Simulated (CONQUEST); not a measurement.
Runs of CONQUEST 1.3 on PbO (Litharge). The structure is tetragonal, space group P4/nmm (No. 129). Conventional cell: a = 3.990 Å, b = 3.990 Å, c = 5.010 Å, α = 90.00°, β = 90.00°, γ = 90.00°. Around Pb (site symmetry 4mm) lie 4 O at 2.33 Å. Around O (site symmetry -4m2) lie 4 Pb at 2.33 Å. 

```tsv
task	level	potentials or basis	cell	k mesh	smearing	SCF tolerance	optimiser	max steps of the ions	gap on the mesh (eV)	pressure (GPa)	largest force (eV/Å)
single point	PBEsol	PseudoDojo NC PBE, DZP, grid cutoff 100 Ha	as given	5 × 5 × 4	methfessel-paxton of order 2 0.05 eV	1e-06	-	-	1.54	(a)	0.09
single point	revPBE+D2	PseudoDojo NC PBE, DZP, grid cutoff 150 Ha	as given	5 × 5 × 4	methfessel-paxton of order 1 0.1 eV	1e-06	-	-	1.64	7.4	0.56
relaxation of the atoms	LDA-GTH	PseudoDojo NC LDA, DZP, grid cutoff 150 Ha	atoms relaxed	4 × 4 × 4	fermi-dirac 0.05 eV	1e-07	sqnm	30	1.16	-0.3	0.05
single point	PBEsol	PseudoDojo NC PBEsol, DZP, grid cutoff 150 Ha	as given	7 × 7 × 6	fermi-dirac 0.05 eV	1e-06	-	-	1.33	1.8	(b)
```

Alike in all rows: no spin polarisation.

Q: Fill in the values left out.

A: (a) 2.4; (b) 0.04.

Caveats: spin-orbit coupling is left out, which as a rule narrows the gap of such compounds by several tenths of an eV; the basis of atomic orbitals isn't converged, which shifts pressures, moduli and gaps; an odd mesh through Γ misses points on the zone boundary, where band edges often lie (some runs); the potentials were made for another functional, which shifts forces and pressure (some runs).

A k mesh can miss the band edges, and the runs leave out spin-orbit coupling on Pb.

Not every run made on this cell is shown here.

Wall-clock times: revPBE+D2 single point, 45 s; PBEsol single point (2 runs), 33 s to 1.8 min each; LDA-GTH relaxation, 6 min. They ran on one thread of AMD EPYC 7R43 (Zen 3) or Intel Xeon Platinum 8488C (Sapphire Rapids). Launch command: `OMP_NUM_THREADS=1 Conquest`. This isn't a like-for-like benchmark. The hosts were shared with other jobs, which can slow a run.
